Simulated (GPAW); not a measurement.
Crystal: Os.

```
CELL_PARAMETERS angstrom
2.73410 0.00000 0.00000
-1.36705 2.36780 0.00000
0.00000 0.00000 4.31970
ATOMIC_POSITIONS crystal
Os 0.66667 0.33333 0.75000
Os 0.33333 0.66667 0.25000
```

* Program: GPAW 26.7.0
* Task: relaxation of cell and atoms
* Functional: LDA
* Potentials or basis: the program's PAW data sets (release 1.2.1) made for this functional
* Cutoff: 600 eV
* Basis: pw
* k mesh: 11 × 11 × 6
* Occupations: fermi-dirac, width 0.05 eV
* Spin: no spin polarisation

At the start: pressure -12.6 GPa; volume 13.98 Å³/atom.

Problem. How do energy, volume and symmetry change on relaxing?

Solution. Over 4 steps the energy falls by 16.7 meV/atom and the volume is 13.57 Å³/atom (-2.9 %); space group P6_3/mmc (No. 194, to 0.05 Å).

The path:
| step | energy change (eV) | largest force (eV/Å) | pressure (GPa) | volume (Å³) |
| --- | --- | --- | --- | --- |
| 1 | 0.0000 | 0.0000 | -12.56 | 27.96 |
| 2 | -0.0317 | 0.0000 | -2.85 | 27.32 |
| 3 | -0.0333 | 0.0000 | 0.12 | 27.13 |
| 4 | -0.0333 | 0.0000 | 0.00 | 27.14 |

Final structure:
```xyz
2
Lattice="2.7072 0.0000 0.0000 -1.3536 2.3445 0.0000 0.0000 0.0000 4.2759" Properties=species:S:1:pos:R:3 pbc="T T T"
Os    1.3536    0.7815    3.2069
Os    0.0000    1.5630    1.0690
```

Caveat: the real-space grid changes only in steps as the cell moves.

Timing: the LDA cell relaxation behind this (2 atoms in its input) needed 1.9 min of wall time on one thread of Arm Neoverse V1. The host was shared with other jobs, which can slow a run.
